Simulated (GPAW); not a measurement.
# MgS3 (Pmm2) in GPAW: equation of state with LDA

Aim: the equation of state of MgS3 with LDA.

Program: GPAW 26.7.0. These are calculated values, not measurements. Logs are shortened: lines on timing, memory, paths and dates and some standing lists are left out, and cuts for length are marked. The log counts tension as positive stress, the text compression.

## 1. The crystal as given

The structure is orthorhombic, space group Pmm2 (No. 25). The conventional cell has a = 4.231 Å, b = 4.830 Å, c = 3.664 Å, α = 90.00°, β = 90.00°, γ = 90.00°. Around S (site symmetry mm2) lie 2 S at 2.44 Å and 2 Mg at 2.69 Å. Around S (site symmetry mm2) lie 2 S at 2.25 Å and 2 Mg at 2.56 Å. S (site symmetry mm2) has 4 S at 2.25 to 2.44 Å as nearest neighbours. Mg (site symmetry mm2) is surrounded by 6 S at 2.56 to 2.91 Å.

The cell comes from a database or a generator and needn't be the stable form of this composition.

## 2. Equation of state, LDA

Contents of run.py:

```python
from ase import Atoms
from ase.eos import EquationOfState
from ase.io import Trajectory
from ase.units import GPa
from gpaw import GPAW, PW

atoms = Atoms(['S', 'S', 'S', 'Mg'],
              cell=[[4.23063406, 0.0, 0.0],
                    [0.0, 4.83044563, 0.0],
                    [0.0, 0.0, 3.66443496]],
              scaled_positions=[[0.5, 0.5, 0.65472022],
                                [0.0, 0.0, 0.34525177],
                                [0.5, 0.0, 0.55686382],
                                [0.0, 0.5, 0.10983519]],
              pbc=True)

traj = Trajectory('eos.traj', 'w')
volumes, energies = [], []
for x in [0.94, 0.96, 0.98, 1.0, 1.02, 1.04, 1.06]:
    a = atoms.copy()
    a.set_cell(atoms.cell * x**(1 / 3), scale_atoms=True)
    calc = GPAW(mode=PW(800),
                xc='LDA',
                kpts={'size': (5, 5, 6), 'gamma': True},
                occupations={'name': 'fermi-dirac', 'width': 0.05},
                nbands=26,
                convergence={'density': 1e-05, 'energy': 1e-05},
                maxiter=150,
                txt=f'eos-{x:.2f}.txt')
    a.calc = calc
    energies.append(a.get_potential_energy(force_consistent=True))
    volumes.append(a.get_volume())
    p = -a.get_stress()[:3].mean() / GPa
    calc.write(f'eos-{x:.2f}.gpw')
    traj.write(a)
    print(f'{x:.2f} {volumes[-1]:10.4f} A^3 {energies[-1]:14.6f} eV {p:9.3f} GPa', flush=True)

v0, e0, B = EquationOfState(volumes, energies, eos='birchmurnaghan').fit()
print(f'V0 = {v0:.4f} A^3, E0 = {e0:.6f} eV, B0 = {B / GPa:.2f} GPa')
```

Potentials or basis: the program's PAW data sets (release 1.2.1) made for this functional, pw.

The run is started by

```sh
OMP_NUM_THREADS=1 python run.py
```

Output:

```text
__  _  _
 | _ |_)|_||  |
 |__||  | ||/\| - 26.7.0

Input parameters:
  mode=PW(ecut=800.0),
  convergence={'density': 1e-05, 'energy': 1e-05},
  kpts=MonkhorstPack(size=(5, 5, 6), gamma=True),
  maxiter=150,
  nbands=26,
  occupations=Occupations(name='fermi-dirac', width=0.05),
  xc=XC(name='LDA')

Diagonalizing LCAO Hamiltonian
Converting LCAO to pw mode
    .---------.
   /|         |
  / |         |
 *  |  S      |
 |  .---------.
 | Mg S      /
 S/         /
 *---------*

Atoms  # Å, Bohr magnetons
|   | symbol |        x |        y |        z |    initial magnetic moments |
|---|--------|----------|----------|----------|-----------------------------|
| 0 |      S | 2.072135 | 2.365919 | 2.350203 | ( 0.0000,  0.0000,  0.0000) |
| 1 |      S | 0.000000 | 0.000000 | 1.239326 | ( 0.0000,  0.0000,  0.0000) |
| 2 |      S | 2.072135 | 0.000000 | 1.998935 | ( 0.0000,  0.0000,  0.0000) |
| 3 |     Mg | 0.000000 | 2.365919 | 0.394268 | ( 0.0000,  0.0000,  0.0000) |

Unit cell  # Å
| periodic |        x |        y |        z |  lengths |    angles |
|----------|----------|----------|----------|----------|-----------|
|      yes | 4.144270 | 0.000000 | 0.000000 | 4.144270 | 90.000000 |
|      yes | 0.000000 | 4.731837 | 0.000000 | 4.731837 | 90.000000 |
|      yes | 0.000000 | 0.000000 | 3.589630 | 3.589630 | 90.000000 |

Number of symmetries: 4
Symmetry operations  # r_c * U_cc + t_c -> r_c
|   | kind |            matrix            |
|---|------|------------------------------|
| 0 |  E   |  1, 0, 0,  0, 1, 0,  0, 0, 1 |
| 1 |  σ   |  1, 0, 0,  0,-1, 0,  0, 0, 1 |
| 2 |  σ   | -1, 0, 0,  0, 1, 0,  0, 0, 1 |
| 3 |  C2  | -1, 0, 0,  0,-1, 0,  0, 0, 1 |

BZ-sampling:
  Number of BZ points: 150
  Number of IBZ points: 36

  Monkhorst-Pack size: [5, 5, 6]
  Monkhorst-Pack shift: [0.0, 0.0, 0.08333333333333333]

K-points  # in reciprocal-cell coordinates
|     |                                coordinates |     weight |
|-----|--------------------------------------------|------------|
|   0 | (  0.00000000,   0.00000000,   0.00000000) | 0.00666667 |
|   1 | (  0.00000000,   0.00000000,   0.16666667) | 0.01333333 |
|   2 | (  0.00000000,   0.00000000,   0.33333333) | 0.01333333 |
|   3 | (  0.00000000,   0.00000000,   0.50000000) | 0.00666667 |
|   4 | (  0.00000000,   0.20000000,   0.00000000) | 0.01333333 |
|   5 | (  0.00000000,   0.20000000,   0.16666667) | 0.02666667 |
|   6 | (  0.00000000,   0.20000000,   0.33333333) | 0.02666667 |
|   7 | (  0.00000000,   0.20000000,   0.50000000) | 0.01333333 |
|   8 | (  0.00000000,   0.40000000,   0.00000000) | 0.01333333 |
|   9 | (  0.00000000,   0.40000000,   0.16666667) | 0.02666667 |
| ... |                                            |            |
|  35 | (  0.40000000,   0.40000000,   0.50000000) | 0.02666667 |

Plane wave coefficients: 3654
Cutoff: 800.0 eV

Spin-components: 1 (collinear spins)
Bands:           26
Projectors:      20
Spin-degeneracy: 2
Datatype:        complex128

Parallelization:
  kpt:    1
  domain: 1
  band:   1

Density:
  Valence electrons: 28.0
  Components: 1
  Grid points: [28 32 24]
  Charge: 0.0  # |e|

Potential:
  Grid points: [28 32 24]

species:
  S:
    name:    Sulfur
    Z:       16.0
    valence: 6
    core:    10
    charge:  0.0  # [|e|]
    compensation charges:
      type: gauss
      rc: 0.24  # [Å]
      lmax: 2
    cutoffs:
      filter: 1.77  # [Å]
      core: 1.66  # [Å]
    projectors
    | kind |    occ | energy [eV] | rcut [Å] |
    |------|--------|-------------|----------|
    |   3s |  2.000 |     -17.278 |    0.974 |
    |   3p |  4.000 |      -7.106 |    0.979 |
    |    s |        |       9.933 |    0.974 |
    |    p |        |      20.105 |    0.979 |
    |    d |        |       0.000 |    0.900 |

    Using partial waves for S as LCAO basis

  Mg:
    name:    Magnesium
    Z:       12.0
    valence: 10
    core:    2
    charge:  0.0  # [|e|]
    compensation charges:
      type: gauss
      rc: 0.33  # [Å]
      lmax: 2
    cutoffs:
      filter: 1.86  # [Å]
      core: 0.54  # [Å]
    projectors
    | kind |    occ | energy [eV] | rcut [Å] |
    |------|--------|-------------|----------|
    |   2s |  2.000 |     -79.291 |    1.090 |
    |   3s |  2.000 |      -4.782 |    1.090 |
    |   2p |  6.000 |     -46.725 |    1.085 |
    |   3p |  0.000 |      -1.374 |    1.085 |
    |    d |        |       0.000 |    1.037 |

    Using partial waves for Mg as LCAO basis

Reference energy: -37900.981847  # eV

eigensolver:
  PPCG
  Converge bands: occupied
  niter=2

density mixing:
  MSR1-Mixer
  Pratt-step length: 0.05
  Maximum mixing coefficient: 0.75
  Old densities: 10
  SVD Regularization: 0.005
  Good broyden scale: 1.0
  Trust region scale: 1.0
  Backstep threshold: 4.0
  History deletion threshold: 6.0
  Fourier metric: weight=20.0, sigma=0.015

occupation numbers:
  Fermi-Dirac:
    width: 0.0500  # eV

poisson solver:
  ecut: 6400.0  # eV

xc functional:
  name: None

convergence criteria:
- Maximum integral of absolute [dens]ity change: 1e-05 electrons / valence electron
- Maximum [total energy] change in last 3 cyles: 1e-05 eV / valence electron
- Maximum integral of absolute [eigenst]ate change: 4e-08 eV^2 / valence electron
maximum number of iterations: 150

SCF iterations
|iter     | |      energy | eigst |  dens |
|---------|-|-------------|-------|-------|
|iter:   1| |  -18.092280 | +0.19 |       |
|iter:   2| |  -18.052444 | -1.94 | -1.17 |
|iter:   3| |  -17.802411 | -2.00 | -1.21 |
|iter:   4| |  -17.840955 | -2.29 | -1.71 |
|iter:   5| |  -17.765097 | -2.68 | -1.59 |
|iter:   6| |  -17.761833 | -4.49 | -2.21 |
|iter:   7| |  -17.761896 | -5.67 | -2.81 |
|iter:   8| |  -17.761947c| -6.51 | -3.32 |
|iter:   9| |  -17.761945c| -7.50c| -3.88 |
|iter:  10| |  -17.761944c| -7.76c| -4.53 |
|iter:  11| |  -17.761943c| -8.61c| -5.27c|

Converged in 11 steps
Energy contributions relative to reference atoms: (reference = -37900.981847)

Energy contributions:
  Kinetic:          17.684934
  Coulomb:         -13.924932
  Zero:              0.300013
  External:          0.000000
  Xc:              -21.809330
  Entropy:          -0.025258
  Spinorbit:         0.000000
  ----------------------------
  Free energy:     -17.774572
  Extrapolated:    -17.761943

dipole moment: (-19.288165, -30.392771, -3.053992)  # |e|*Ang

Fermi level: 6.809
Eigenvalues  # (at kpt = [0.000, 0.000, 0.000])
| band index |      eig [eV] | occ [0-2] |
|------------|---------------|-----------|
|          0 |       -69.178 |     2.000 |
|        ... |               |           |
|          6 |        -3.060 |     2.000 |
|          7 |        -1.245 |     2.000 |
|          8 |        -1.194 |     2.000 |
|          9 |         3.460 |     2.000 |
|         10 |         3.792 |     2.000 |
|         11 |         3.928 |     2.000 |
[... 8 lines left out ...]
|         20 |        14.595 |     0.000 |
|         21 |        15.160 |     0.000 |
|        ... |               |           |
|         25 |        16.981 |     0.000 |

No gap
No difference between direct/indirect transitions

Stress tensor  # eV/Ang^3
|         x |        y |        z |
|-----------|----------|----------|
| -0.046122 | 0.000000 | 0.000000 |
|  0.000000 | 0.006928 | 0.000000 |
|  0.000000 | 0.000000 | 0.005921 |

# Writing to eos-0.94.gpw (mode='')
```

Run time: 5.6 min. Hardware: 1 thread of Arm Neoverse V2, shared host; peak memory 0.5 GiB.

What came out:

- Equilibrium volume: 18.02 Å³/atom
- Bulk modulus at fixed shape and positions: 74 GPa
- Pressure derivative of the bulk modulus: 4.1

Energy against volume, from the lowest point:
```
volume (Å³/atom)  energy (meV/atom)
          17.598               2.32
          17.973               0.00
          18.347               1.33
          18.721               5.95
          19.096              13.52
          19.470              23.74
          19.845              36.36
```

Caveat: the cell was scaled at fixed shape and fractional positions, which overstates the stiffness of a crystal with free parameters, most of all of layers and chains.
